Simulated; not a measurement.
A field-response calculation (clamped ions) on an 8-atom cell of InSe started from a crystallographic database (PBE). The geometry is the r2SCAN+rVV10 minimum.

```yaml
crystal:
  lattice:
    - [4.0181119053, 0.0, 0.0]
    - [-2.0090559527, 3.4797869852, 0.0]
    - [0.0, 0.0, 16.9256135378]
  atoms:
    - { symbol: In, position: [0.3333333333, 0.6666666667, 0.1677023332] }
    - { symbol: In, position: [0.6666666667, 0.3333333333, 0.6677023332] }
    - { symbol: In, position: [0.3333333333, 0.6666666667, 0.3322976668] }
    - { symbol: In, position: [0.6666666667, 0.3333333333, 0.8322976668] }
    - { symbol: Se, position: [0.3333333333, 0.6666666667, 0.5927860119] }
    - { symbol: Se, position: [0.6666666667, 0.3333333333, 0.0927860119] }
    - { symbol: Se, position: [0.3333333333, 0.6666666667, 0.9072139881] }
    - { symbol: Se, position: [0.6666666667, 0.3333333333, 0.4072139881] }
kpoints:
  mp_grid: { grid: [6, 6, 2] }
hamiltonian:
  xc: pbe
scf:
  occupations: { method: fixed }
dielectric: {}
```

Command: `dft run input.yaml --threads 4 --pin off --max-ram 7372MiB --backend cpu --events-out ev --progress --plain --runs-dir out`. It ended after 3.8 min on 4 threads of Arm Neoverse V1, with other jobs on the host; peak host memory 2.4 GiB.

The job was stopped at its time limit. The log, abridged, up to there:
```
Functional definition: PBE
Crystal: 8 atoms, lattice volume = 236.657 Å³
Basis set: ecut = 420 eV, 4653 PW (Γ)
Bands: 70, of which v1, the nominal top of the filled ones, is band 58 counted from 1 (57 counted from 0)
Symmetry: 24 space group operations
k-points: 26 of 72 (irreducible under 2 space group operations, time reversal used)
preconditioner: auto → Resta (q_TF=auto, 2.423 Å⁻¹)  ε∞=3.3  [ℏωp=21.0 eV]
SCF iter   1: HF=-44271.764565 eV  Δρ=1.49e-3  dr2=1.33e-2
SCF iter   2: HF=-44271.760466 eV  Δρ=5.80e-4  dr2=7.09e-4
SCF iter   3: HF=-44271.760711 eV  Δρ=2.94e-4  dr2=1.87e-4
SCF iter   4: HF=-44271.760888 eV  Δρ=4.85e-5  dr2=7.15e-6
SCF iter   5: HF=-44271.760936 eV  Δρ=1.39e-5  dr2=6.13e-7
SCF iter   6: HF=-44271.760937 eV  Δρ=3.10e-6  dr2=2.82e-8
SCF iter   7: HF=-44271.760937 eV  Δρ=1.42e-6  dr2=5.04e-9
SCF iter   8: HF=-44271.760937 eV  Δρ=4.04e-7  dr2=4.51e-10
SCF iter   9: HF=-44271.760937 eV  Δρ=7.97e-8  dr2=2.36e-11
SCF 1 converged in 9 iterations: F = -44271.760937 eV  dr2 = 2.36e-11
DFPT response loops at Γ: preconditioner auto → Resta (q_TF=auto, 2.423 Å⁻¹)  ε∞=11.6 (no band partly filled) […]
```

**Question.** How far had it got?

**Answer.** The ground state had converged, and the run stood in the linear-response loops, which solve one problem for each independent perturbation on the whole mesh.
```
Error: SIGTERM received: cancelled by the caller after 573 completed visits to k-points in the stopped stage of the field's basis
```

No spin polarisation and no zero-point or thermal motion.
